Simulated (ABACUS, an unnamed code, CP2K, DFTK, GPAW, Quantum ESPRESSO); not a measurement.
# Cost and result for the band gap of SiC

The structure is cubic, space group F-43m (No. 216). The conventional cell has a = 4.358 Å, b = 4.358 Å, c = 4.358 Å, α = 90.00°, β = 90.00°, γ = 90.00°. Around Si (site symmetry -43m) lie 4 C at 1.89 Å. C (site symmetry -43m) is surrounded by 4 Si at 1.89 Å.

```tsv
rung	level	program and potentials	cutoff (eV)	k mesh	task	core time	chip	band gap (eV)	miss (eV)	notes
GGA	PBE	unnamed code, all-electron LAPW, scalar-relativistic	-	4 × 4 × 4	single point	3 s	Intel Xeon Platinum 8375C Ice Lake	1.31	-1.11	coarse mesh
GGA	PBE	Quantum ESPRESSO, SG15 PBE 1.2	1197	4 × 4 × 4	single point	-	Arm Neoverse V1	1.34	-1.08	coarse mesh
GGA	PBE	ABACUS, PseudoDojo NC SR 0.4.1 PBE standard, plane waves	1116	10 × 10 × 10	single point	-	Intel Xeon 6975P-C Granite Rapids	(a)	?	-
GGA	PBEsol	unnamed code, all-electron LAPW, scalar-relativistic	-	10 × 10 × 10	band structure	20 s	Intel Xeon Skylake/Cascade Lake	1.24	-1.18	-
GGA	PBEsol	unnamed code, PAW datasets made for the crystal	340	10 × 10 × 10	band structure	22 s	Intel Xeon Skylake/Cascade Lake	1.24	-1.18	-
LDA	LDA	GPAW, PAW data sets generated for this functional	800	10 × 10 × 10	band structure	-	Intel Xeon Platinum 8488C Sapphire Rapids	1.31	-1.11	-
non-local van der Waals functional	C09-vdW	GPAW, GPAW PAW data sets (gpaw-data 1.2.1)	800	10 × 10 × 10	band structure	-	Intel Xeon Platinum 8488C Sapphire Rapids	1.33	-1.09	potentials made for PBE
GGA	PBE	CP2K, POTENTIAL_UZH Si GTH-PBE-q4, C GTH-PBE-q4; TZVP-MOLOPT-PBE-GTH basis	-	10 × 10 × 10	single point	-	Arm Neoverse V2	1.55	-0.87	atomic basis
GGA	PBEsol	DFTK, PseudoDojo SR PBEsol 0.4.1 standard (PBEsol)	1116	10 × 10 × 10	single point	-	Intel Xeon 6975P-C Granite Rapids	1.24	-1.18	-
```

Times are single runs on shared hosts and different chips, so they are rough; meshes, cutoffs and the tasks' sizes weigh on the time. All rows: no spin polarisation. Gaps are the least found on the k mesh or the band path, and a mesh can miss the band edges. The cell comes from a database and isn't always the measured one. Meshes differ between rows, which moves values too. All levels ran on this one cell, unrelaxed unless noted. Meshes are those of the run's cell of 2 atoms unless a note names another. Misses use the values as printed. Runs on faulty files, with rough fits or with known faults for this quantity aren't shown. No row holds spin-orbit coupling.

Measured: 2.42 eV (a printed reference work). The runs are for a static lattice.

Task: Estimate the value left out from the other rows.

Result: (a) 1.36 eV, miss -1.06.

Quantum ESPRESSO was version 7.5.
